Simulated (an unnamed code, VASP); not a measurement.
**Be2C in VASP and in the unnamed code**

```
CELL_PARAMETERS angstrom
0.00719 2.24036 2.24840
2.22235 0.01297 2.24262
2.22798 2.24021 0.00734
ATOMIC_POSITIONS crystal
Be 0.25021 0.25184 0.25415
Be 0.74390 0.75533 0.77052
C 0.00589 0.99283 0.97533
```

Change from the starting cell: all atoms moved at random, cell strained at random.

Alike in both runs: task single point; functional PBE; k mesh 12 × 12 × 12; occupations gaussian, width 0.02 eV; no spin polarisation.

|  | VASP | unnamed code |
| --- | --- | --- |
| version | VASP 6.6.1 | unnamed code |
| potentials or method | VASP PAW PBE potentials, release 64 (Be, C) | scalar-relativistic, plane waves, PAW |
| plane-wave cutoff (eV) | 520 | 420 |
| valence electrons in the cell | 8 | 8 |

The unnamed code gave:

| Item | Value |
| --- | --- |
| gap on the k mesh at the Fermi level (eV) | 1.01 |
| least direct gap on the mesh (eV) | 3.88 |
| pressure (GPa) | -14.4 |
| largest component of the traceless stress (GPa) | 2.83 |
| rms of the force components (eV/Å) | 0.418 |

Estimate VASP's values.

gap on the k mesh at the Fermi level (eV): 1.00; least direct gap on the mesh (eV): 3.88; pressure (GPa): -14.1; largest component of the traceless stress (GPa): 2.82; rms of the force components (eV/Å): 0.421.

Atom by atom the forces differ by 0.003 eV/Å (rms over components).

A k mesh can miss the band edges.

How long it took:

- unnamed code: 15 s of wall time on 1 thread (processor not recorded), started by `dft run input.yaml --threads 1 --pin off --max-ram 1331MiB --backend cpu --events-out ev --progress --plain --runs-dir out`.

Each time is that of a single run on a shared host, so it is rough. A run may also have computed things that aren't shown. The unnamed code was a development build.
